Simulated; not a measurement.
# Varying the input for Rh

The reference input for the program (plane-wave DFT with PAW):

```yaml
crystal:
  lattice:
    - [2.7309790422, 0.0, 0.0]
    - [-1.3654895211, 2.3650972278, 0.0]
    - [0.0, 0.0, 4.428489]
  atoms:
    - { symbol: Rh, position: [0.66666667, 0.33333333, 0.75] }
    - { symbol: Rh, position: [0.33333333, 0.66666667, 0.25] }
basis:
  ecutwfc: 420
kpoints:
  mp_grid: { grid: [6, 6, 4] }
hamiltonian:
  xc: pbe
scf:
  occupations: { method: gaussian, width: 0.1 }
output:
  forces: true
  stress: true
  eigenvalues: true
```

Command:

```bash
dft run input.yaml --threads 1 --pin off --max-ram 1331MiB --backend cpu --events-out ev --progress --plain --runs-dir out
```

The run converges in 6 SCF iterations on 21 irreducible k-points: pressure -3.40 GPa, no gap.

These settings were drawn at random to show what each does; none of the numbers is a converged property of the crystal. Each trial's input is given as a difference from the reference's; energies are extrapolated to zero smearing where there is one, and pressure is positive in compression. Charged cells sit in a uniform background, and their pressures hang on that convention.

Trial 1:

```diff
 crystal:
   atoms:
-    - { symbol: Rh, position: [0.66666667, 0.33333333, 0.75] }
-    - { symbol: Rh, position: [0.33333333, 0.66666667, 0.25] }
+    - { symbol: Rh, position: [0.6666666667, 0.3333333333, 0.75], spin: 1.0 }
+    - { symbol: Rh, position: [0.3333333333, 0.6666666667, 0.25], spin: -1.0 }
 basis:
+  precision: f64
 kpoints:
-  mp_grid: { grid: [6, 6, 4] }
+  mp_grid: { grid: [2, 2, 1] }
 scf:
+  lower_state_search: "off"
 output:
+  populations: true
+magnetization:
+  spin_polarized: true
+dielectric:
+  field_mesh: kpoints
```

The program refuses the input:

```text
Error: dielectric: with output.stress: true / relax.cell: / md.ensemble: npt_langevin / elastic: — a dielectric run assembles no stress — the request is not carried onto its reference SCF, so the run would end without the tensor the deck asked for; drop the stress request and compute the stress in a separate scf run of the same crystal
```

Next try, with these keys changed back:

```diff
-dielectric:
-  field_mesh: kpoints
```

The run converges in 20 SCF iterations on 2 irreducible k-points: energy 717 meV per atom above the reference, pressure 13.63 GPa, no gap, cell moment 0.00 μB. It warns that the state may be a saddle point, with a lower one beside it.

Trial 2:

```diff
-basis:
-  ecutwfc: 420
+basis: {}
 hamiltonian:
+  pseudopotentials: { kind: nc }
+magnetization:
+  spin_polarized: true
```

The run converges in 13 SCF iterations on 21 irreducible k-points: at 1197 eV, the cutoff that these potentials take when none is typed, pressure -3.35 GPa, no gap, cell moment 0.00 μB. It warns that no starting moments were given; that the state wasn't tested for a lower one.

Trial 3:

```diff
 hamiltonian:
-  xc: pbe
+  xc: pbesol
 scf:
-  occupations: { method: gaussian, width: 0.1 }
+  occupations: { method: tetrahedron }
```

The run converges in 6 SCF iterations on 21 irreducible k-points: pressure -13.58 GPa, no gap. It warns that the printed bands weren't solved further after the SCF; that forces and stress under tetrahedra may miss the energy's slope.

Trial 4:

```diff
 kpoints:
-  mp_grid: { grid: [6, 6, 4] }
+  mp_grid: { grid: [2, 2, 4] }
 scf:
+  algorithm: density_mixing
+  max_iter: 69
+magnetization:
+  spin_polarized: true
```

The run converges in 11 SCF iterations on 6 irreducible k-points: energy 1.21 eV per atom above the reference, pressure 25.25 GPa, no gap, cell moment 2.86 μB. It warns that no starting moments were given.

Trial 5:

```diff
 basis:
-  ecutwfc: 420
+  ecutwfc: 40
 kpoints:
-  mp_grid: { grid: [6, 6, 4] }
+  mp_grid: { grid: [3, 3, 2], shift: [0.5, 0.5, 0.5] }
 scf:
-  occupations: { method: gaussian, width: 0.1 }
+  occupations: { method: cold }
+  max_iter: 82
```

The program refuses the input:

```text
Error: inconsistent input (basis.ecutwfc, kpoints): the smallest per-k basis holds n_pw = 14 plane waves (k-point 3, counted from 0 among those solved) but the deck needs at least 18 band(s) per channel, and no run solves more bands than the smallest per-k basis has plane waves …
```

Next try, with these keys changed back:

```diff
 basis:
-  ecutwfc: 40
+  ecutwfc: 420
```

The run converges in 6 SCF iterations on 4 irreducible k-points: energy 124 meV per atom below the reference, pressure -5.30 GPa, largest force 0.309 eV/Å, no gap. It warns that the mesh lowers the symmetry.

Trial 6:

```diff
 kpoints:
-  mp_grid: { grid: [6, 6, 4] }
+  mp_grid: { grid: [2, 5, 2], shift: [0.5, 0.5, 0.5] }
```

The run converges in 7 SCF iterations on 5 irreducible k-points: energy 233 meV per atom below the reference, pressure -8.02 GPa, largest force 0.265 eV/Å, no gap. It warns that the mesh lowers the symmetry.

Trial 7:

```diff
 hamiltonian:
+  hubbard: { sites: [{ species: Rh, l: d, u: 8.7, j: 0.41 }] }
```

The run converges in 9 SCF iterations on 21 irreducible k-points: pressure -2.50 GPa, no gap. It warns that the count of filled bands differs between k-points. Under a U the state reached may not be the lowest.

Trial 8:

```diff
 kpoints:
-  mp_grid: { grid: [6, 6, 4] }
+  mp_grid: { grid: [5, 2, 4], shift: [0.5, 0.5, 0.5] }
 scf:
-  occupations: { method: gaussian, width: 0.1 }
+  occupations: { method: gaussian, width: 0.058 }
+  max_iter: 68
+magnetization:
+  magnetic_field: [0, 0, 5]
```

The program refuses the input:

```text
Error: inconsistent input (magnetization.spin_polarized): false but per-atom `spin:`, `per_species`, `initial_magnetization`, `magnetic_field`, or `spin_locking` is set
```

Next try, with these keys changed back:

```diff
-magnetization:
-  magnetic_field: [0, 0, 5]
```

The run converges in 6 SCF iterations on 10 irreducible k-points: energy 275 meV per atom below the reference, pressure -8.74 GPa, largest force 0.059 eV/Å, no gap. It warns that the mesh lowers the symmetry.

Trial 9 (volume scaled):

```diff
 crystal:
   lattice:
-    - [2.7309790422, 0.0, 0.0]
-    - [-1.3654895211, 2.3650972278, 0.0]
-    - [0.0, 0.0, 4.428489]
+    - [2.4955132493, 0.0, 0.0]
+    - [-1.2477566247, 2.1611778694, 0.0]
+    - [0.0, 0.0, 4.0466634138]
 basis:
-  ecutwfc: 420
+  ecutwfc: "34 Ry"
 kpoints:
-  mp_grid: { grid: [6, 6, 4] }
+  mp_grid: { kspacing: 0.79 }
+  band_path: { path: [VBM, CBM], npoints: 5 }
 hamiltonian:
+  dispersion: d3bj
 scf:
+  mixing: { algorithm: broyden, ndim: 3 }
+  initial_density: { chi_scale: 0, normalization: atom }
+  max_iter: 30
+  convergence: { dr2_threshold: "1e-10 eV" }
```

The run converges in 12 SCF iterations on 8 irreducible k-points: pressure 107 GPa, no gap.

Trial 10:

```diff
 basis:
+  ecutrho_ratio: 5
 kpoints:
-  mp_grid: { grid: [6, 6, 4] }
+  mp_grid: { grid: [6, 3, 1] }
 hamiltonian:
-  xc: pbe
+  xc: revpbe
 scf:
+  mixing: { beta: 0.14, ndim: 12 }
+  max_iter: 85
+accuracy: best
```

The program refuses the input:

```text
Error: YAML parse error: error: line 24 column 1: unknown variant `best`, expected one of low, medium, high
```

Next try, with these keys changed back:

```diff
-accuracy: best
```

The run converges in 8 SCF iterations on 8 irreducible k-points: pressure 0.73 GPa, largest force 0.157 eV/Å, no gap. It warns that the mesh lowers the symmetry. Forces of revPBE on these PAW sets can be off by 10 %.

Trial 11 (volume scaled):

```diff
 crystal:
   lattice:
-    - [2.7309790422, 0.0, 0.0]
-    - [-1.3654895211, 2.3650972278, 0.0]
-    - [0.0, 0.0, 4.428489]
+    - [2.5341595848, 0.0, 0.0]
+    - [-1.2670797924, 2.1946465777, 0.0]
+    - [0.0, 0.0, 4.1093313688]
+  symmetry: { time_reversal: false }
 kpoints:
-  mp_grid: { grid: [6, 6, 4] }
+  mp_grid: { grid: [3, 3, 2] }
 hamiltonian:
-  xc: pbe
+  xc: rpbe
 scf:
+  mixing:
+    beta: 0.19
+    preconditioner: local_kerker
+    globalisation: backtrack
+  initial_density: { chi_scale: 0, normalization: atom }
+  algorithm: direct_min
+  max_iter: 95
```

The program refuses the input:

```text
  1. inconsistent input (scf.mixing.globalisation, scf.algorithm): step globalisation judges successive density-mixing steps, and none of the steps that a direct_min run makes by minimising; set globalisation: none, or use the default algorithm
```

Next try, with these keys changed back:

```diff
 scf:
-  mixing:
-    beta: 0.19
-    preconditioner: local_kerker
-    globalisation: backtrack
-  initial_density: { chi_scale: 0, normalization: atom }
```

The program refuses the input:

```text
Error: inconsistent input (crystal.symmetry.time_reversal, crystal.symmetry.detect): time_reversal: false is refused where crystal.symmetry.detect is not typed false — with detection left on, false cannot take time reversal from the run: detection, or the section that takes its place, decides whether it is kept …
```

Next try, with these keys changed back:

```diff
 crystal:
   lattice:
-    - [2.5341595848, 0.0, 0.0]
-    - [-1.2670797924, 2.1946465777, 0.0]
-    - [0.0, 0.0, 4.1093313688]
+    - [2.7309790422, 0.0, 0.0]
+    - [-1.3654895211, 2.3650972278, 0.0]
+    - [0.0, 0.0, 4.428489]
```

The message stays the same; the change is kept.

Next try, with these keys changed back:

```diff
 crystal:
-  symmetry: { time_reversal: false }
```

The run converges in 5 SCF iterations on 6 irreducible k-points: pressure 10.34 GPa, no gap.

Trial 12:

```diff
+total_charge: 2
 kpoints:
-  mp_grid: { grid: [6, 6, 4] }
+  mp_grid: { kspacing: 0.46 }
 hamiltonian:
-  xc: pbe
+  xc: lda
 scf:
+  n_extra_bands: 8
+  mixing: { beta: 0.13, ndim: 4, preconditioner: ldos }
+  initial_density: { chi_scale: 0, normalization: atom }
+  max_iter: 52
```

The run converges in 8 SCF iterations on 21 irreducible k-points: pressure -6.64 GPa (with the neutralising background of the charged cell), no gap.